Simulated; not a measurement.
Crystal: NbB2.

```
CELL_PARAMETERS angstrom
3.08600 0.00000 0.00000
-1.54300 2.67255 0.00000
0.00000 0.00000 3.30600
ATOMIC_POSITIONS crystal
Nb 0.00000 0.00000 0.00000
B 0.66667 0.33333 0.50000
B 0.33333 0.66667 0.50000
```

* Program: an electronic-structure code
* Task: relaxation of cell and atoms
* Functional: BLYP
* Dispersion: D3(BJ)
* Potentials or basis: built-in PAW
* Cutoff: 420 eV (not typed: the program's choice for these potentials)
* k mesh: 10 × 10 × 8
* Occupations: fermi-dirac, width 0.05 eV
* Spin: no spin polarisation

At the start: volume 9.09 Å³/atom.

Q: Where does the relaxation end?

A: It ends after 5 steps and the volume is 9.00 Å³/atom (-1.0 %); space group P6/mmm (No. 191, to 0.05 Å).

Step by step:
```tsv
step	energy change (eV)	largest force (eV/Å)	volume (Å³)
1	0.0000	0.0000	27.27
2	-0.0089	0.0000	27.01
3	-0.0097	0.0000	26.98
4	-0.0096	0.0000	26.99
5	-0.0093	0.0000	26.99
```

Final structure:
```
CELL_PARAMETERS angstrom
3.05428 0.00000 0.00000
-1.52714 2.64508 0.00000
0.00000 0.00000 3.34068
ATOMIC_POSITIONS crystal
Nb 0.00000 0.00000 0.00000
B 0.66667 0.33333 0.50000
B 0.33333 0.66667 0.50000
```

Caveat: the plane-wave basis is chosen anew once the cell has moved, so the energies of steps on either side of that aren't comparable; the PAW data sets come from PBE, with cores solved anew for the run's functional, which leaves a small shift of forces and pressure.

Run time: the BLYP+D3(BJ) cell relaxation behind this (3 atoms in its input) took 1.4 s (wall time) on 2 threads of AMD EPYC 9R45 (Zen 5), with a peak memory of 0.37 GiB. The command was `dft run input.yaml --threads 2 --pin off --max-ram 5632MiB --backend cpu --events-out ev --progress --plain --runs-dir out`. The host was shared with other jobs. The program was a development build.
